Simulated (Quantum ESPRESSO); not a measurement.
# AgBr (Fm-3m) in Quantum ESPRESSO: further runs, part 3 of 3

Quantum ESPRESSO 7.5. The steps go on from the part before.

**4. Wannier functions, LDA**

pw.in

```
&CONTROL
  calculation = 'scf'
  prefix = 'pwscf'
  outdir = './tmp'
  pseudo_dir = './pseudo'
  tprnfor = .true.
  tstress = .true.
  disk_io = 'low'
/
&SYSTEM
  ibrav = 0
  nat = 2
  ntyp = 2
  ecutwfc = 36
  ecutrho = 216
  nbnd = 15
  occupations = 'smearing'
  smearing = 'fd'
  degauss = 0.00367493
/
&ELECTRONS
  conv_thr = 4d-10
  electron_maxstep = 120
  mixing_beta = 0.5
/
ATOMIC_SPECIES
Ag   107.8682 Ag.LDA_PW-JTH.UPF
Br    79.9040 Br.LDA_PW-JTH.UPF
CELL_PARAMETERS angstrom
   0.0000000000    2.8701500000    2.8701500000
   2.8701500000    0.0000000000    2.8701500000
   2.8701500000    2.8701500000    0.0000000000
ATOMIC_POSITIONS crystal
Ag     0.0000000000    0.0000000000    0.0000000000
Br     0.5000000000    0.5000000000    0.5000000000
K_POINTS automatic
8 8 8 0 0 0
```

nscf.in

```
&CONTROL
  calculation = 'nscf'
  prefix = 'pwscf'
  outdir = './tmp'
  pseudo_dir = './pseudo'
  disk_io = 'low'
/
&SYSTEM
  ibrav = 0
  nat = 2
  ntyp = 2
  ecutwfc = 36
  ecutrho = 216
  nbnd = 22
  occupations = 'smearing'
  smearing = 'fd'
  degauss = 0.00367493
  nosym = .true.
  noinv = .true.
/
&ELECTRONS
  conv_thr = 1d-09
  electron_maxstep = 120
  mixing_beta = 0.5
  diago_full_acc = .true.
/
ATOMIC_SPECIES
Ag   107.8682 Ag.LDA_PW-JTH.UPF
Br    79.9040 Br.LDA_PW-JTH.UPF
CELL_PARAMETERS angstrom
   0.0000000000    2.8701500000    2.8701500000
   2.8701500000    0.0000000000    2.8701500000
   2.8701500000    2.8701500000    0.0000000000
ATOMIC_POSITIONS crystal
Ag     0.0000000000    0.0000000000    0.0000000000
Br     0.5000000000    0.5000000000    0.5000000000
K_POINTS crystal
125
  0.00000000   0.00000000   0.00000000 8.00000000e-03
  0.00000000   0.00000000   0.20000000 8.00000000e-03
  0.00000000   0.00000000   0.40000000 8.00000000e-03
  0.00000000   0.00000000   0.60000000 8.00000000e-03
  0.00000000   0.00000000   0.80000000 8.00000000e-03
  0.00000000   0.20000000   0.00000000 8.00000000e-03
[... 117 lines left out ...]
  0.80000000   0.80000000   0.60000000 8.00000000e-03
  0.80000000   0.80000000   0.80000000 8.00000000e-03
```

pw2wan.in

```
&INPUTPP
  prefix = 'pwscf'
  outdir = './tmp'
  seedname = 'w'
  write_mmn = .true.
  write_amn = .true.
/
```

bands.in

```
&CONTROL
  calculation = 'bands'
  prefix = 'pwscf'
  outdir = './tmp'
  pseudo_dir = './pseudo'
  disk_io = 'low'
/
&SYSTEM
  ibrav = 0
  nat = 2
  ntyp = 2
  ecutwfc = 36
  ecutrho = 216
  nbnd = 22
  occupations = 'smearing'
  smearing = 'fd'
  degauss = 0.00367493
/
&ELECTRONS
  conv_thr = 1d-08
  electron_maxstep = 120
  mixing_beta = 0.5
  diago_full_acc = .true.
/
ATOMIC_SPECIES
Ag   107.8682 Ag.LDA_PW-JTH.UPF
Br    79.9040 Br.LDA_PW-JTH.UPF
CELL_PARAMETERS angstrom
   0.0000000000    2.8701500000    2.8701500000
   2.8701500000    0.0000000000    2.8701500000
   2.8701500000    2.8701500000    0.0000000000
ATOMIC_POSITIONS crystal
Ag     0.0000000000    0.0000000000    0.0000000000
Br     0.5000000000    0.5000000000    0.5000000000
K_POINTS crystal
77
  0.00000000   0.00000000   0.00000000 1
  0.04166700   0.00000000   0.04166700 1
  0.08333300   0.00000000   0.08333300 1
  0.12500000   0.00000000   0.12500000 1
  0.16666700   0.00000000   0.16666700 1
  0.20833300   0.00000000   0.20833300 1
[... 69 lines left out ...]
  0.53125000   0.06250000   0.53125000 1
  0.50000000   0.00000000   0.50000000 1
```

w.win

```
num_wann = 13
num_bands = 22
guiding_centres = true
dis_froz_max = 8.81
dis_num_iter = 600
dis_mix_ratio = 0.5
dis_conv_tol = 1.0d-9
num_iter = 0
conv_tol = 1.0d-9
conv_window = 4
num_print_cycles = 40
fermi_energy = 6.6223
bands_plot = true
write_hr = true
mp_grid = 5 5 5
begin projections
Ag: s;p;d
Br: s;p
end projections
begin unit_cell_cart
ang
  0.0000000000   2.8701500000   2.8701500000
  2.8701500000   0.0000000000   2.8701500000
  2.8701500000   2.8701500000   0.0000000000
end unit_cell_cart
begin atoms_frac
Ag   0.0000000000   0.0000000000   0.0000000000
Br   0.5000000000   0.5000000000   0.5000000000
end atoms_frac
begin kpoint_path
G   0.0000000000   0.0000000000   0.0000000000  X   0.5000000000   0.0000000000   0.5000000000
X   0.5000000000   0.0000000000   0.5000000000  W   0.5000000000   0.2500000000   0.7500000000
W   0.5000000000   0.2500000000   0.7500000000  K   0.3750000000   0.3750000000   0.7500000000
K   0.3750000000   0.3750000000   0.7500000000  G   0.0000000000   0.0000000000   0.0000000000
G   0.0000000000   0.0000000000   0.0000000000  L   0.5000000000   0.5000000000   0.5000000000
L   0.5000000000   0.5000000000   0.5000000000  U   0.6250000000   0.2500000000   0.6250000000
U   0.6250000000   0.2500000000   0.6250000000  W   0.5000000000   0.2500000000   0.7500000000
W   0.5000000000   0.2500000000   0.7500000000  L   0.5000000000   0.5000000000   0.5000000000
L   0.5000000000   0.5000000000   0.5000000000  K   0.3750000000   0.3750000000   0.7500000000
U   0.6250000000   0.2500000000   0.6250000000  X   0.5000000000   0.0000000000   0.5000000000
end kpoint_path
bands_num_points = 12
begin kpoints
  0.00000000   0.00000000   0.00000000
  0.00000000   0.00000000   0.20000000
  0.00000000   0.00000000   0.40000000
  0.00000000   0.00000000   0.60000000
  0.00000000   0.00000000   0.80000000
  0.00000000   0.20000000   0.00000000
[... 117 lines left out ...]
  0.80000000   0.80000000   0.60000000
  0.80000000   0.80000000   0.80000000
end kpoints
```

Potentials or basis: JTH 2.0 LDA.

Launch:

```
OMP_NUM_THREADS=1 pw.x -in pw.in > pw.out
OMP_NUM_THREADS=1 pw.x -in nscf.in > nscf.out
wannier90.x -pp w
OMP_NUM_THREADS=1 pw2wannier90.x -in pw2wan.in > pw2wan.out
wannier90.x w
OMP_NUM_THREADS=1 pw.x -in bands.in > bands.out
```

pw.out:

```text
This program is part of the open-source Quantum ESPRESSO suite
     for quantum simulation of materials; please cite
         "P. Giannozzi et al., J. Phys.:Condens. Matter 21 395502 (2009);
         "P. Giannozzi et al., J. Phys.:Condens. Matter 29 465901 (2017);
         "P. Giannozzi et al., J. Chem. Phys. 152 154105 (2020);
     in publications or presentations arising from this work. More details at

     file Ag.LDA_PW-JTH.UPF: wavefunction(s)  0S 5P 0P 4D 0D renormalized
     file Br.LDA_PW-JTH.UPF: wavefunction(s)  4S 0S 4P 0P renormalized
     Message from routine setup:
     using ibrav=0 with symmetry is DISCOURAGED, use correct ibrav instead

     G-vector sticks info
     --------------------
     sticks:   dense  smooth     PW     G-vecs:    dense   smooth      PW
     Sum         871     583    187                16961     9377    1639

     Using Slab Decomposition

     bravais-lattice index     =            0
     lattice parameter (alat)  =       7.6704  a.u.
     unit-cell volume          =     319.1100 (a.u.)^3
     number of atoms/cell      =            2
     number of atomic types    =            2
     number of electrons       =        18.00
     number of Kohn-Sham states=           15
     kinetic-energy cutoff     =      36.0000  Ry
     charge density cutoff     =     216.0000  Ry
     scf convergence threshold =      4.0E-10
     mixing beta               =       0.5000
     number of iterations used =            8  plain     mixing
     Exchange-correlation= SLA PW NOGX NOGC
                           (   1   4   0   0   0   0   0)

     celldm(1)=   7.670408  celldm(2)=   0.000000  celldm(3)=   0.000000
     celldm(4)=   0.000000  celldm(5)=   0.000000  celldm(6)=   0.000000

     crystal axes: (cart. coord. in units of alat)
[... 266 lines left out ...]
    -8.1982   2.1637   2.2452   2.6031   3.7320   3.9519   4.1781   4.3557
     5.2036   9.1733  13.1101  14.4959  15.4388  16.9678  19.5431

          k =-0.7071 0.0000 0.0000 (  1162 PWs)   bands (ev):

    -8.2196   2.0979   3.2938   3.5810   3.5810   3.7420   4.0036   4.0036
     4.0928   7.7734  13.3775  15.2841  17.2529  17.2529  21.5124

          k = 0.3536 0.1768 0.0000 (  1165 PWs)   bands (ev):
[... 26 lines left out ...]
    -8.2090   1.7822   2.3543   2.4777   3.8749   3.8952   4.3085   4.3464
     5.5617  10.3673  12.2704  13.8612  14.5494  18.4116  18.5848

          k =-0.7071 0.1768-0.0000 (  1160 PWs)   bands (ev):

    -8.2035   2.1755   2.6209   2.8648   3.9245   3.9952   4.0038   4.0596
     4.6068   8.6599  13.4622  14.8205  15.3393  17.8409  20.5434

          k =-0.7071 0.3536 0.0000 (  1176 PWs)   bands (ev):

    -8.1872   2.1792   2.4289   2.4289   4.0039   4.0040   4.1070   4.1070
     4.8349  10.0335  13.3588  13.9623  13.9623  19.1533  19.1533

     the Fermi energy is     6.6978 ev

!    total energy              =    -543.24224621 Ry
     total all-electron energy =      -543.242246 Ry
     estimated scf accuracy    <          9.0E-12 Ry
     smearing contrib. (-TS)   =      -0.00001462 Ry
     internal energy E=F+TS    =    -543.24223159 Ry

     The total energy is F=E-TS. E is the sum of the following terms:
     one-electron contribution =     -12.70519867 Ry
     hartree contribution      =      21.29133404 Ry
     xc contribution           =     -44.80964809 Ry
     ewald contribution        =     -87.32308207 Ry
     one-center paw contrib.   =    -419.69563680 Ry

     convergence has been achieved in   8 iterations

     negative rho (up, down):  6.286E-06 0.000E+00

     Forces acting on atoms (cartesian axes, Ry/au):

     atom    1 type  1   force =    -0.00000000   -0.00000000    0.00000000
     atom    2 type  2   force =    -0.00000000   -0.00000000    0.00000000

     Total force =     0.000000     Total SCF correction =     0.000000

     Computing stress (Cartesian axis) and pressure

     negative rho (up, down):  6.286E-06 0.000E+00
          total   stress  (Ry/bohr**3)                   (kbar)     P=      -41.96
  -0.00028522  -0.00000000  -0.00000000          -41.96       -0.00       -0.00
  -0.00000000  -0.00028522  -0.00000000           -0.00      -41.96       -0.00
  -0.00000000  -0.00000000  -0.00028522           -0.00       -0.00      -41.96

=------------------------------------------------------------------------------=
   JOB DONE.
=------------------------------------------------------------------------------=
```

Results:

```yaml
Free_energy: -7391.1873 eV
Pressure: -4.2 GPa
Band_gap_on_the_k_mesh: 0.37 eV, indirect (least direct gap 2.30 eV)
Band_gap_along_the_path: 0.37 eV, indirect (least direct gap 2.30 eV)
Total_Wannier_spread: 18.78 Å² over 13 functions
RMS_miss_of_the_Wannier_bands: 0.003 eV
```

Levels at the corners of the path, in eV from the valence-band top:
```
point  band 6  band 7  band 8  band 9  band 10  band 11  band 12  band 13
    Γ   -2.86   -1.93   -1.93   -1.93     0.37     9.88     9.88     9.88
    X   -2.69   -2.43   -2.43   -2.34     1.34     6.94     8.85    10.82
    W   -2.43   -2.33   -2.33   -1.60     3.60     6.92     7.53     7.53
    K   -2.48   -2.26   -2.08   -1.23     2.74     6.67     8.06     9.00
    Γ   -2.86   -1.93   -1.93   -1.93     0.37     9.88     9.88     9.88
    L   -2.54   -2.20    0.00    0.00     3.50     6.37     6.60     6.60
    U   -2.48   -2.26   -2.08   -1.23     2.74     6.67     8.06     9.00
    W   -2.43   -2.33   -2.33   -1.60     3.60     6.92     7.53     7.53
    L   -2.54   -2.20    0.00    0.00     3.50     6.37     6.60     6.60
    K   -2.48   -2.26   -2.08   -1.23     2.74     6.67     8.06     9.00
    U   -2.48   -2.26   -2.08   -1.23     2.74     6.67     8.06     9.00
    X   -2.69   -2.43   -2.43   -2.34     1.34     6.94     8.85    10.82
```

Wannier functions:
| function | nearest atom | distance (Å) | spread (Å²) | on-site energy from the reference level (eV) |
| --- | --- | --- | --- | --- |
| 1 | 1 Ag | 0.00 | 2.38 | 2.08 |
| 2 | 1 Ag | 0.00 | 2.79 | 7.43 |
| 3 | 1 Ag | 0.00 | 2.79 | 7.43 |
| 4 | 1 Ag | 0.00 | 2.78 | 7.44 |
| 5 | 1 Ag | 0.00 | 0.70 | -2.88 |
| 6 | 1 Ag | 0.00 | 0.74 | -2.86 |
| 7 | 1 Ag | 0.00 | 0.74 | -2.86 |
| 8 | 1 Ag | 0.00 | 0.70 | -2.88 |
| 9 | 1 Ag | 0.00 | 0.74 | -2.86 |
| 10 | 2 Br | 0.00 | 0.83 | -14.38 |
| 11 | 2 Br | 0.00 | 1.20 | -1.64 |
| 12 | 2 Br | 0.00 | 1.20 | -1.64 |
| 13 | 2 Br | 0.00 | 1.20 | -1.64 |

Parts of the spread (Å²): invariant 11.49, diagonal 0.000, off-diagonal 7.28, total 18.78. Against the direct bands the interpolation misses by 3 meV (root mean square) and 20 meV at most, for states up to 1 eV over the reference level.

Caveat: the cutoff is low for these files, which shifts pressure and relaxed volume. LDA gaps usually lie below the measured ones, often by a third to a half.

**5. Summary**

| task | cell | k mesh | q mesh | iterations | k mesh for the Wannier functions | projections | pressure (GPa) |
| --- | --- | --- | --- | --- | --- | --- | --- |
| phonons | relaxed | 8 × 8 × 8, shifted | - | - | - | - | 0.0 |
| phonon dispersion | relaxed | 6 × 6 × 6, shifted | 2 × 2 × 2 | - | - | - | 0.0 |
| Wannier functions | as given | 8 × 8 × 8 | - | 0 | 5 × 5 × 5 | Ag spd, Br sp | -4.2 |

Alike in all rows: level LDA; potentials or basis JTH 2.0 LDA; no spin polarisation; cutoff (eV) 490; smearing fermi-dirac 0.05 eV.

Caveats: the cutoff is low for these files, which shifts pressure and relaxed volume.

Total energies depend on the potentials used, so only differences within one code and one set of settings carry meaning.

**6. Comparison with measurements**

Step 2. Measured high-frequency dielectric constant of AgBr: 4.62 (a printed reference work, monograph). This calculation gives 6.87 (+48.8 %). So large a miss can be the level of theory's own, or it may mean another phase, state or a wrong row.

Step 3. Against the measured high-frequency dielectric constant of AgBr, 4.62 (a printed reference work, monograph), the calculated 6.88 is off by +48.8 %. So large a miss can be the level of theory's own, or it may mean another phase, state or a wrong row.
